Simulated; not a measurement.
# Ca (Fm-3m): a series of runs

The runs below take Ca through single point, equation of state, with r2SCAN+rVV10.

All numbers are computed with an electronic-structure code; they aren't measurements. Logs are shortened: lines on timing, memory, paths and dates and some standing lists are left out, and cuts for length are marked.

## 1. The undisturbed crystal

It takes space group Fm-3m (No. 225, cubic). Conventional cell: a = 5.588 Å, b = 5.588 Å, c = 5.588 Å, α = 90.00°, β = 90.00°, γ = 90.00°. Ca (site symmetry m-3m) is surrounded by 12 Ca at 3.95 Å.

## 2. Single point, r2SCAN+rVV10, 44.29 Å³/atom (volume scaled by 1.08)

Contents of input.yaml:

```yaml
crystal:
  lattice:
    - [0.0, 2.8082861494, 2.8082861494]
    - [2.8082861494, 0.0, 2.8082861494]
    - [2.8082861494, 2.8082861494, 0.0]
  atoms:
    - { symbol: Ca, position: [0.0, 0.0, 0.0] }
hamiltonian:
  xc: r2scan
  pseudopotentials: { kind: paw }
  dispersion: rvv10
kpoints:
  mp_grid: { grid: [8, 8, 8] }
scf:
  occupations: { method: fermi_dirac, width: 0.05 }
output:
  forces: true
  stress: true
  eigenvalues: true
```

Potentials or basis: built-in PAW.

Command:

```
dft run input.yaml --threads 1 --pin off --max-ram 2560MiB --backend cpu --events-out ev --progress --plain --runs-dir out
```

Log:

```text
Warning: RAYON_NUM_THREADS=1 ignored (pool sized by the plan → 1); use --threads N
Engine: dft, aarch64-unknown-linux-gnu
Pseudopotentials: kind: paw
Pseudopotential: Ca, paw, valence charge 10, recommended cutoff 500 eV (meta_gga), Ca.paw
Functional definition: r2SCAN+rVV10
  parameter k0 = 0.174
  parameter k1 = 0.065
  parameter a1 = 4.9479
  exchange = r2scan_x(k0 = k0, k1 = k1, a1 = a1)
  correlation = r2scan_c + rvv10(11.95, 0.0093)
Crystal: 1 atoms, lattice volume = 44.295 Å³
Basis set: ecut = 500 eV, 1139 PW (Γ), exchange–correlation on 144×144×144 points (64 copies of the dense FFT grid, shifted against one another)
Bands: 9, of which v1, the nominal top of the filled ones, is band 5 counted from 1 (4 counted from 0)
Symmetry: 48 space group operations
Space group: Fm-3m (ITA 225), of the structure as read, at distance tolerance 3.5e-5 Å
k-points: 29 of 512
Non-local potential: Ca, projectors of the file, l = 0: 3, l = 1: 2, l = 2: 2
PAW form: soft (Blöchl's): semilocal exchange-correlation on the pseudo side does not see the compensation charge
rVV10 density: all electrons in the spheres
PAW frozen core: Ca, regenerated for the run's functional (the file was generated under x = pbe(κ = 0.804, μ = 0.2195149727645171), c = pbe(β = 0.06672455060314922))
PAW one-centre angular grid: Ca, 302 points (default); XC on 160 Gauss nodes
Initial density: superposition of atomic densities (neutral atoms: chi_scale 0, normalization atom), corrected by the library's trained network
Initial wavefunctions: pseudopotential atomic-orbital guess
Functional: x = r2scan, c = r2scan + rvv10(b = 11.95, C = 0.0093); τ floored in thin density (d = 2e-4 eV/Å³)
SCF iter   1: F=—  HF=-1820.923552 eV  |F-HF|=—  |Δ(HF+E_count)|=         —  Δρ=4.55e-3  dr2=9.84e-3  dr2_τ=1.04e-3  ethr=1.77e-3  ⟨swp⟩=5.7  Hψ=2109  notcnv=0
preconditioner: auto → none  [metal: Δε(μ)=0.066 eV  Ē_g=3.929 eV  σ=0.050 eV  W_gap=0.32  n_scr=8 (ndim 8)  ℏωp=7.9 eV  f_vac=0.000  D(μ)=1.57/eV (n_scr^D=14)  sad-step TF]
SCF iter   2: F=—  HF=-1820.938484 eV  |F-HF|=—  |Δ(HF+E_count)|=   1.49e-2  Δρ=2.35e-3  dr2=3.31e-3  dr2_τ=5.92e-5  ethr=9.84e-5  ⟨swp⟩=3.0  Hψ=720  notcnv=0
SCF iter   3: F=—  HF=-1820.937815 eV  |F-HF|=—  |Δ(HF+E_count)|=   6.69e-4  Δρ=2.93e-4  dr2=4.90e-5  dr2_τ=7.49e-6  ethr=3.31e-5  ⟨swp⟩=2.3  Hψ=489  notcnv=0
SCF iter   4: F=—  HF=-1820.937847 eV  |F-HF|=—  |Δ(HF+E_count)|=   3.25e-5  Δρ=7.02e-5  dr2=2.73e-6  dr2_τ=2.50e-7  ethr=4.90e-7  ⟨swp⟩=2.0  Hψ=383  notcnv=0
SCF iter   5: F=—  HF=-1820.937846 eV  |F-HF|=—  |Δ(HF+E_count)|=   9.25e-7  Δρ=2.73e-5  dr2=2.90e-7  dr2_τ=2.92e-8  ethr=2.73e-8  ⟨swp⟩=2.9  Hψ=401  notcnv=0
SCF iter   6: F=-1820.937846 eV  HF=-1820.937846 eV  |F-HF|=4.32e-11  |Δ(HF+E_count)|=   4.53e-8  Δρ=2.08e-6  dr2=2.09e-9  dr2_τ=1.21e-10  ethr=1.00e-9  ⟨swp⟩=5.3  Hψ=1364  notcnv=0
SCF 1 converged in 6 iterations: F = -1820.937846 eV  dr2 = 2.09e-9
SCF converged after 6 iterations
Free energy (F): -1820.937846 eV
Harris-Foulkes:  -1820.937846 eV  (|F-HF|=4.32e-11)
Internal energy: -1820.925510 eV  (E = F + TS)
E sigma→0 (E₀):  -1820.931678 eV
Entropy (-TS):   -0.012336 eV (-12.336 meV/atom)
Fermi energy:    4.570259 eV
--- Per-component energies (eV) ---
  E_band       = -187.960076
  E_kinetic    = 274.550431
  E_local      = -860.718335  (includes V_loc(G=0)·N_el)
  E_nonlocal   = 63.073445
  E_hartree    = 287.690595
  E_xc         = -133.936145
  E_vxc        = -190.712932  (∫ρ·V_xc dr)
  E_paw        = -863.636366  (= ΣΔE_a)
  E_vpaw       = -61.111274  (= ΣTr[D̂ρ^β])
  E_aug_tail   = -0.000003  (compensation charges beyond the density's cutoff)
  E_vtau       = 11.577443  (kinetic-family band-sum trace: ∫τ·v_τ [+ j·A + Jᵃ·Aᵃ] dr)
  E_ewald      = -587.728466
  E_core_change = -0.220665  (= ΣΔE_core)
  E_smearing   = -0.012336  (= −TS)
  E_closure    = -0.000000  (closes the sum)
  Σ components = -1820.937846   (vs F -1820.937846, Δ=0.00e0)
--- Forces (eV/Å), atoms counted from 1 ---
  atom   1  Ca     0.00000000    -0.00000000     0.00000000
  max |Σ_I F_I| component: 7.19e-33 eV/Å
--- Stress (GPa, compression-positive) ---
       -0.617324      -0.000000      -0.000000
       -0.000000      -0.617324       0.000000
        0.000000       0.000000      -0.617324
  P = ⅓ Tr σ = -0.6173 GPa (-6.173 kbar)
--- Band table (eV; the first three rows and the last of 29) ---
  k-point 0: bands = ["-39.2418", "-19.2731", "-19.2731", "-19.2731", "0.4172", "7.2755", "7.2756", "7.2756", "8.3528"]
  k-point 1: bands = ["-39.2401", "-19.2913", "-19.2755", "-19.2755", "0.6871", "6.9722", "7.3652", "7.3652", "8.2779"]
  k-point 2: bands = ["-39.2360", "-19.3348", "-19.2815", "-19.2815", "1.4600", "6.2457", "7.4033", "7.4033", "8.3580"]
  k-point 28: bands = ["-39.2265", "-19.3532", "-19.3532", "-19.3188", "4.9113", "5.3829", "5.3829", "7.4481", "9.2171"]
```

It took 4 s on 1 thread of Arm Neoverse V2, shared host; peak memory 0.48 GiB.

Results:

| Property | Result |
| --- | --- |
| Free energy | -1820.9378 eV |
| Pressure | -0.6 GPa |
| Band gap on the k mesh | none (metal or under the smearing width) |

Caveat: pairwise dispersion overbinds metals, which lowers pressure and volume; the PAW data sets come from PBE, with cores solved anew for the run's functional, which leaves a small shift of forces and pressure.

## 3. Single point, r2SCAN+rVV10, 45.24 Å³/atom (volume scaled by 1.08)

input.yaml: that of step 2 with these lines changed.

```diff
@@ -2,5 +2,5 @@
   lattice:
-    - [0.0, 2.8082861494, 2.8082861494]
-    - [2.8082861494, 0.0, 2.8082861494]
-    - [2.8082861494, 2.8082861494, 0.0]
+    - [0.0, 2.828063464, 2.828063464]
+    - [2.828063464, 0.0, 2.828063464]
+    - [2.828063464, 2.828063464, 0.0]
   atoms:
```

Potentials or basis: built-in PAW.

Command:

```
dft run input.yaml --threads 1 --pin off --max-ram 2560MiB --backend cpu --events-out ev --progress --plain --runs-dir out
```

Wall time 4 s (1 thread of Arm Neoverse V2, shared host); peak memory 0.48 GiB.

It converged, with:

```yaml
Free_energy: -1820.9333 eV
Pressure: -0.9 GPa
Band_gap_on_the_k_mesh: none (metal or under the smearing width)
```

Caveat: pairwise dispersion overbinds metals, which lowers pressure and volume; the PAW data sets come from PBE, with cores solved anew for the run's functional, which leaves a small shift of forces and pressure.

## 4. Single point, r2SCAN+rVV10, 46.18 Å³/atom (volume scaled by 1.08)

input.yaml: that of step 3 with these lines changed.

```diff
@@ -2,5 +2,5 @@
   lattice:
-    - [0.0, 2.828063464, 2.828063464]
-    - [2.828063464, 0.0, 2.828063464]
-    - [2.828063464, 2.828063464, 0.0]
+    - [0.0, 2.8475679663, 2.8475679663]
+    - [2.8475679663, 0.0, 2.8475679663]
+    - [2.8475679663, 2.8475679663, 0.0]
   atoms:
@@ -19 +19,5 @@
   eigenvalues: true
+  write_density: true
+  write_potential: true
+  elf: true
+  volumetric_format: npy
```

Command:

```
dft run input.yaml --threads 1 --pin off --max-ram 2560MiB --backend cpu --events-out ev --progress --plain --runs-dir out
```

It took 4.7 s on 1 thread of Arm Neoverse V2, shared host; peak memory 0.47 GiB.

The run converged. Its results:

| Quantity | Value |
| --- | --- |
| Free energy | -1820.9269 eV |
| Pressure | -1.2 GPa |
| Band gap on the k mesh | none (metal or under the smearing width) |

Caveat: pairwise dispersion overbinds metals, which lowers pressure and volume; the PAW data sets come from PBE, with cores solved anew for the run's functional, which leaves a small shift of forces and pressure.

## 5. Single point, r2SCAN+rVV10, 47.12 Å³/atom (volume scaled by 1.08)

input.yaml: that of step 4 with these lines changed.

```diff
@@ -2,5 +2,5 @@
   lattice:
-    - [0.0, 2.8475679663, 2.8475679663]
-    - [2.8475679663, 0.0, 2.8475679663]
-    - [2.8475679663, 2.8475679663, 0.0]
+    - [0.0, 2.8668088741, 2.8668088741]
+    - [2.8668088741, 0.0, 2.8668088741]
+    - [2.8668088741, 2.8668088741, 0.0]
   atoms:
```

Command:

```
dft run input.yaml --threads 1 --pin off --max-ram 2560MiB --backend cpu --events-out ev --progress --plain --runs-dir out
```

Wall time 5 s (1 thread of Arm Neoverse V2, shared host); peak memory 0.47 GiB.

It converged, with:

```
Free energy            : -1820.9188 eV
Pressure               : -1.5 GPa
Band gap on the k mesh : none (metal or under the smearing width)
```

Caveat: pairwise dispersion overbinds metals, which lowers pressure and volume; the PAW data sets come from PBE, with cores solved anew for the run's functional, which leaves a small shift of forces and pressure.

## 6. Single point, r2SCAN+rVV10, 48.06 Å³/atom (volume scaled by 1.08)

input.yaml: that of step 5 with these lines changed.

```diff
@@ -2,5 +2,5 @@
   lattice:
-    - [0.0, 2.8668088741, 2.8668088741]
-    - [2.8668088741, 0.0, 2.8668088741]
-    - [2.8668088741, 2.8668088741, 0.0]
+    - [0.0, 2.8857949166, 2.8857949166]
+    - [2.8857949166, 0.0, 2.8857949166]
+    - [2.8857949166, 2.8857949166, 0.0]
   atoms:
```

Potentials or basis: built-in PAW.

Command:

```
dft run input.yaml --threads 1 --pin off --max-ram 2560MiB --backend cpu --events-out ev --progress --plain --runs-dir out
```

Wall time 5 s (1 thread of Arm Neoverse V2, shared host); peak memory 0.47 GiB.

It converged, with:

```
Free energy            : -1820.9093 eV
Pressure               : -1.7 GPa
Band gap on the k mesh : none (metal or under the smearing width)
```

Caveat: pairwise dispersion overbinds metals, which lowers pressure and volume; the PAW data sets come from PBE, with cores solved anew for the run's functional, which leaves a small shift of forces and pressure.

## 7. Single point, r2SCAN+rVV10, 49.01 Å³/atom (volume scaled by 1.08)

Contents of input.yaml:

```yaml
crystal:
  lattice:
    - [0.0, 2.9045343697, 2.9045343697]
    - [2.9045343697, 0.0, 2.9045343697]
    - [2.9045343697, 2.9045343697, 0.0]
  atoms:
    - { symbol: Ca, position: [0.0, 0.0, 0.0] }
hamiltonian:
  xc: r2scan
  pseudopotentials: { kind: paw }
  dispersion: rvv10
kpoints:
  mp_grid: { grid: [8, 8, 8] }
scf:
  occupations: { method: fermi_dirac, width: 0.05 }
output:
  forces: true
  stress: true
  eigenvalues: true
```

Command:

```
dft run input.yaml --threads 1 --pin off --max-ram 2560MiB --backend cpu --events-out ev --progress --plain --runs-dir out
```

Run time: 4.2 s. Hardware: 1 thread of Arm Neoverse V2, shared host; peak memory 0.48 GiB.

The run converged. Its results:

| Property | Result |
| --- | --- |
| Free energy | -1820.8983 eV |
| Pressure | -2.0 GPa |
| Band gap on the k mesh | none (metal or under the smearing width) |

Caveat: pairwise dispersion overbinds metals, which lowers pressure and volume; the PAW data sets come from PBE, with cores solved anew for the run's functional, which leaves a small shift of forces and pressure.

## 8. Single point, r2SCAN+rVV10, 49.95 Å³/atom (volume scaled by 1.08)

input.yaml: that of step 7 with these lines changed.

```diff
@@ -2,5 +2,5 @@
   lattice:
-    - [0.0, 2.9045343697, 2.9045343697]
-    - [2.9045343697, 0.0, 2.9045343697]
-    - [2.9045343697, 2.9045343697, 0.0]
+    - [0.0, 2.9230350875, 2.9230350875]
+    - [2.9230350875, 0.0, 2.9230350875]
+    - [2.9230350875, 2.9230350875, 0.0]
   atoms:
```

Command:

```
dft run input.yaml --threads 1 --pin off --max-ram 2560MiB --backend cpu --events-out ev --progress --plain --runs-dir out
```

It took 4.2 s on 1 thread of Arm Neoverse V2, shared host; peak memory 0.48 GiB.

It converged, with:

| Item | Value |
| --- | --- |
| Free energy | -1820.8862 eV |
| Pressure | -2.2 GPa |
| Band gap on the k mesh | none (metal or under the smearing width) |

Caveat: pairwise dispersion overbinds metals, which lowers pressure and volume; the PAW data sets come from PBE, with cores solved anew for the run's functional, which leaves a small shift of forces and pressure.

## 9. Equation of state, r2SCAN+rVV10 (volume scaled by 1.08)

Potentials or basis: built-in PAW.

No new run: the results of the series are fitted here.

What came out:

- Equilibrium volume: 42.71 Å³/atom (rough: see the caveat)
- Bulk modulus: 17.9 GPa (rough)

Energy against volume, from the lowest point:
| volume (Å³/atom) | energy (meV/atom) |
| --- | --- |
| 44.295 | 0.00 |
| 45.237 | 4.59 |
| 46.180 | 10.99 |
| 47.122 | 19.04 |
| 48.065 | 28.59 |
| 49.007 | 39.51 |
| 49.950 | 51.67 |

Caveat: the minimum lies near or beyond the end of the volumes run; the PAW data sets were made with another functional, which shifts forces and pressure a little.
